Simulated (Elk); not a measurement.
## LiO: equation of state with LDA

LiO:

```
O Li
1.0
     2.67161    0.00000    0.00000
     0.00000    2.67161    0.00000
     0.00000    0.00000    2.13188
O Li
1 1
Direct
  0.50000 0.50000 0.50000
  0.00000 0.00000 0.00000
```

The cell comes from a database or a generator and needn't be the stable form of this composition.

- Program: Elk 11.2.3 (patched build)
- Task: equation of state
- Functional: LDA
- Potentials or basis: APW+lo converged
- rgkmax: 10
- k mesh: 10 × 10 × 12
- Occupations: fermi-dirac, width 0.05 eV
- Spin: no spin polarisation

```yaml
Equilibrium_volume: "6.79 Å³/atom (rough: see the caveat)"
Bulk_modulus_at_fixed_shape_and_positions: 121 GPa (rough)
```

Energy against volume, from the lowest point:
```csv
volume (Å³/atom),energy (meV/atom)
7.152,0.00
7.304,6.32
7.456,14.38
7.608,23.98
7.760,34.96
7.912,47.15
8.065,60.43
```

All runs of the series together: 17 min on 2 threads of Intel(R) Xeon(R) Processor @ 2.70GHz, on a shared host.

Caveat: the minimum lies near or beyond the end of the volumes run; the cell was scaled at fixed shape and fractional positions, which overstates the stiffness of a crystal with free parameters, most of all of layers and chains.
